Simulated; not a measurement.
## NbB₂, one cell by several methods

```xyz
3
Lattice="3.1100 0.0000 0.0000 -1.5550 2.6933 0.0000 0.0000 0.0000 3.2700" Properties=species:S:1:pos:R:3 pbc="T T T"
Nb    0.0000    0.0000    0.0000
B     0.0000    1.7956    1.6350
B     1.5550    0.8978    1.6350
```

Atom numbers follow the list: Nb1, B2, B3.

The cell is COD entry 1510778, as deposited and not checked against the literature; nothing was relaxed.

Spin polarisation is left out, and whether a magnetic state lies lower isn't shown here.

Levels of theory: DFT, PBEsol, PAW with the program's default frozen-core files, scalar-relativistic; DFT, PBEsol, all-electron PAW with datasets made for the crystal, scalar-relativistic; DFT, PBEsol, all-electron LAPW, scalar-relativistic.

For PAW: a Γ-centred 15×15×13 k mesh, Fermi–Dirac smearing of 0.08 eV, cutoff 420 eV, no spin polarisation; the PAW files were made with PBE, and the program remakes their frozen cores for this functional. The crystal-made all-electron datasets (AE datasets) take a cutoff of 320 eV at this cell. LAPW targets a basis error of 1 meV/atom. The runs share mesh, smearing and spin set-up. Plane-wave (PAW) pressures include the program's estimate of the Pulay term.

Stress and pressure are positive in compression.

Spin–orbit coupling is left out, which moves gradients at and beside heavy atoms by some per cent and at worst by a factor of two.

In a metal, gradients converge slowly with the k mesh: the values move by tens of per cent from one mesh to another, at times in sign, so only the comparison on one mesh counts.

Levels count from the Fermi level.

| quantity | PAW | AE datasets | LAPW |
| --- | --- | --- | --- |
| pressure (GPa) | -1.15 | -1.19 | -1.19 |
| stress xx (GPa) | -2.32 | -2.37 | -2.37 |
| stress zz (GPa) | 1.18 | 1.17 | 1.17 |
| highest filled level at Γ (eV) | -3.019 | -3.020 | -3.020 |
| lowest empty level at Γ (eV) | 1.246 | 1.248 | 1.248 |
| highest filled level at K (eV) | -3.729 | -3.729 | -3.730 |
| lowest empty level at K (eV) | 0.018 | 0.018 | 0.018 |
| highest filled level at A (eV) | -1.226 | -1.226 | -1.226 |
| largest principal field gradient Vzz at Nb1 (10²¹ V/m²) | 4.34 | 4.32 | – |

PAW's pressure differs from the LAPW value by +0.04 GPa.

Cost: 3 timed runs behind this (inputs of 3 atoms) took 19 to 42 s of wall time each, on one thread of Arm Neoverse V2. Launch command: `dft run input.yaml --threads 1 --pin off --max-ram 4096MiB --backend cpu --events-out ev --progress --plain --runs-dir out`. The hosts were shared with other jobs. The program was a development build.
